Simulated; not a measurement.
CaIn: pressure against volume per atom

All results are calculated. Periodic Kohn-Sham DFT of a crystal at fixed atoms; pressure and stress are positive in compression; the energy is the free energy less that of spherical unpolarised free atoms; site moments are those in the method's own spheres, positive along +z.

Cell of the first row (space group Pm-3m, No. 221):
```
CaIn
1.0
      3.7656     0.0000     0.0000
      0.0000     3.7656     0.0000
      0.0000     0.0000     3.7656
Ca In
1 1
Direct
  0.00000 0.00000 0.00000
  0.50000 0.50000 0.50000
```

Settings of every row: method frozen-core PAW; functional LDA; relativity scalar; k mesh 9x9x9; filling fermi-dirac; smearing width 0.05 eV; wave cutoff 420 eV; paw set soft_2.

Atom start moment: 0 on all atoms.

Limits: PAW files made with PBE; the cell comes from a prototype or a list of computed structures and needn't be the stable phase.

```
row  volume per atom (Å³)  pressure (GPa)
  1                26.697          -1.109
  2                27.818           -2.55
  3                28.386               ?
  4                28.954          -3.697
  5                30.089          -4.584
```

Question: what pressure should row 3 give?

Worked fit of pressure. Take u = (V_r/V)^(2/3) − 1 with V_r = 28.386 Å³ an atom, which is twice the finite (Eulerian) strain; such expansions in the strain, on which the Birch-Murnaghan equation of state is built, carry the rest volume and the bulk modulus. The shown rows have u = 0.04174, 0.01357, -0.01312, -0.0381. Least squares give pressure = −3.1594 + 42.981 × u + 146.96 × u² GPa; a straight line predicts inner rows, each left out in turn, worse (root mean square 0.15 against 0.0022 GPa). The rows lie off it by 0.000, -0.001, 0.001, 0.000. The withheld row has u = 0, so the fit gives −3.1594 + 42.981 × (0) + 146.96 × (0)² = -3.159 GPa.

The calculation gave -3.159 GPa. The fit meets it to the printed digit.

Time and hardware: 5 timed runs behind this (inputs of 2 atoms) took 3.3 to 11 s of wall time each (median 3.3 s), on one thread (processor not recorded). The program was a development build.
